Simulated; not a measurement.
## Calculated gradients around a point defect for AlAs with Se replacing As

Defect: Se replacing As, cell charge +1, 54 atoms; a supercell of AlAs (zinc blende type, F-43m) built from a COD entry, with the ions relaxed around the defect (PBE).

```cif
data_Al27As26Se
_symmetry_space_group_name_H-M 'F-43m'
_symmetry_Int_Tables_number 216
_cell_length_a 16.9824
_cell_length_b 16.9824
_cell_length_c 16.9824
_cell_angle_alpha 90.000
_cell_angle_beta 90.000
_cell_angle_gamma 90.000
loop_
_atom_site_label
_atom_site_type_symbol
_atom_site_symmetry_multiplicity
_atom_site_Wyckoff_symbol
_atom_site_fract_x
_atom_site_fract_y
_atom_site_fract_z
Al1 Al 16 e 0.4135 0.0865 0.4135
Al3 Al 24 g 0.7500 0.0840 0.7500
Al5 Al 48 h 0.7509 0.9168 0.5832
Al14 Al 4 d 0.7500 0.7500 0.7500
Al18 Al 16 e 0.0832 0.5832 0.9168
Se Se 4 a 0.5000 0.0000 0.5000
As29 As 48 h 0.6668 0.9990 0.6668
As32 As 16 e 0.8332 0.8332 0.6668
As36 As 16 e 0.1665 0.6665 0.8335
As42 As 24 f 0.0000 0.6663 0.0000
```

One atom of each set is listed; the run and its k-mesh use a cell of 54 atoms with edges of 12.01, 12.01, 12.01 Å.

All values are calculated (DFT, PBE, plane waves and PAW (field gradients read without the response of the frozen cores, which leaves them typically 4 to 6 % off), scalar-relativistic, 420 eV cutoff, Γ-centred 3×3×3 k-points, Fermi–Dirac smearing 0.01 eV, cell charge +1), not measured.

C_Q = eQV_zz/h, which is 24.18 MHz for Q = 1 b and V_zz = 10²¹ V/m²; η = (V_xx − V_yy)/V_zz.

Moments used: Q(27Al) = 146.6 mb; Q(75As) = 311.0 mb. A dash for C_Q marks nuclei without such a moment.

**Question.** What gradients do the nuclei at and around the defect feel?

**Answer.** The run is not spin-polarised.

```json
{"site": "Se", "atoms alike": "1", "distance (Å)": "0.00", "to the next image (Å)": "12.01", "V_zz (10²¹ V/m²)": "0.00", "η": "–", "C_Q (MHz)": "–"}
{"site": "Al1", "atoms alike": "4", "distance (Å)": "2.54", "to the next image (Å)": "10.04", "V_zz (10²¹ V/m²)": "3.05", "η": "0.00", "C_Q (MHz)": "10.8"}
{"site": "As29", "atoms alike": "12", "distance (Å)": "4.01", "to the next image (Å)": "8.00", "V_zz (10²¹ V/m²)": "1.81", "η": "0.40", "C_Q (MHz)": "13.6"}
{"site": "Al5", "atoms alike": "12", "distance (Å)": "4.71", "to the next image (Å)": "8.37", "V_zz (10²¹ V/m²)": "-0.21", "η": "0.94", "C_Q (MHz)": "-0.749"}
{"site": "As42", "atoms alike": "6", "distance (Å)": "5.67", "to the next image (Å)": "8.95", "V_zz (10²¹ V/m²)": "0.17", "η": "0.85", "C_Q (MHz)": "1.31"}
{"site": "Al3", "atoms alike": "6", "distance (Å)": "6.17", "to the next image (Å)": "6.17", "V_zz (10²¹ V/m²)": "-0.28", "η": "0.94", "C_Q (MHz)": "-0.978"}
{"site": "As32", "atoms alike": "4", "distance (Å)": "6.93", "to the next image (Å)": "6.93", "V_zz (10²¹ V/m²)": "-0.26", "η": "0.00", "C_Q (MHz)": "-1.93"}
{"site": "As36", "atoms alike": "4", "distance (Å)": "6.93", "to the next image (Å)": "6.93", "V_zz (10²¹ V/m²)": "-0.32", "η": "0.00", "C_Q (MHz)": "-2.40"}
{"site": "Al14", "atoms alike": "1", "distance (Å)": "7.35", "to the next image (Å)": "7.35", "V_zz (10²¹ V/m²)": "0.00", "η": "–", "C_Q (MHz)": "0"}
{"site": "Al18", "atoms alike": "4", "distance (Å)": "7.35", "to the next image (Å)": "7.35", "V_zz (10²¹ V/m²)": "0.044", "η": "0.00", "C_Q (MHz)": "0.157"}
```

In the pure host every site is cubic and has no gradient, so all of these come from the defect and its images; values under about 0.05 can also be noise of the relaxation.

The impurity has 4 Al at 2.54 Å.

The defect repeats with the cell of 54 atoms, so it feels its images. Al3, As32, As36, Al14 and Al18 lie about as near to a second image as to the first, so V_zz and η there (zeros too) aren't those beside a lone defect. The relaxation keeps the site symmetry -43m of the start, so the impurity can't leave its site; a start off the site could end lower. A uniform background compensates the cell's charge. Where η is near 1 the sign of V_zz means little.

The relaxation (3 steps) took 2.1 min of wall time (7.1 min of CPU time) and 7.1 GiB at its peak, on 4 threads of Intel Xeon Platinum 8259CL CPU @ 2.50GHz (Skylake/Cascade Lake) (x86_64; 16 cores open to the job, memory cap 8.0 GiB, no GPU), a shared host with a load of 0.2 a core.
